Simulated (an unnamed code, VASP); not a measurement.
TiS in VASP and in the unnamed code

```
Ti S
1.0
     3.26769    0.00000    0.00000
    -1.63384    2.82990    0.00000
     0.00000    0.00000    3.21962
Ti S
1 1
Direct
  0.66667 0.33333 0.00000
  0.00000 0.00000 0.50000
```

Alike in both runs: task relaxation of cell and atoms; functional LDA; k mesh 15 × 15 × 14; occupations gaussian, width 0.1 eV; no spin polarisation.

|  | VASP | unnamed code |
| --- | --- | --- |
| version | VASP 6.6.1 | unnamed code |
| potentials or method | VASP PAW LDA potentials, release 64 (Ti_sv, S) | scalar-relativistic, plane waves, PAW |
| plane-wave cutoff (eV) | 600 | 420 |
| valence electrons in the cell | 18 | 18 |

```tsv
	VASP	unnamed code	unnamed code less VASP
gap on the k mesh at the Fermi level, each at its own relaxed structure (eV)	none	none	-
relaxed volume (Å³/atom)	13.99	13.97	-0.021
relaxed cell length with the largest relative difference (Å)	3.162	3.160	-0.0021
energy change over the relaxation (meV/atom)	-27	-28	-1.7
```

A gap of «none» marks a metal or a gap that the smearing closes.

How long it took:

|  | VASP | unnamed code |
| --- | --- | --- |
| wall time | not given | 46 s |
| run on | 1 core | 1 thread |
| processor | AMD EPYC 7R43 (Zen 3) | Arm Neoverse V1 |
| launch command | `mpirun -np 1 vasp_std > vasp.out` | `dft run input.yaml --threads 1 --pin off --max-ram 2560MiB --backend cpu --events-out ev --progress --plain --runs-dir out` |

Each run was timed once on a shared host, so it is rough. The unnamed code's time covers its whole relaxation, of 5 steps. The unnamed code was a development build. These times show the scale of the cost.
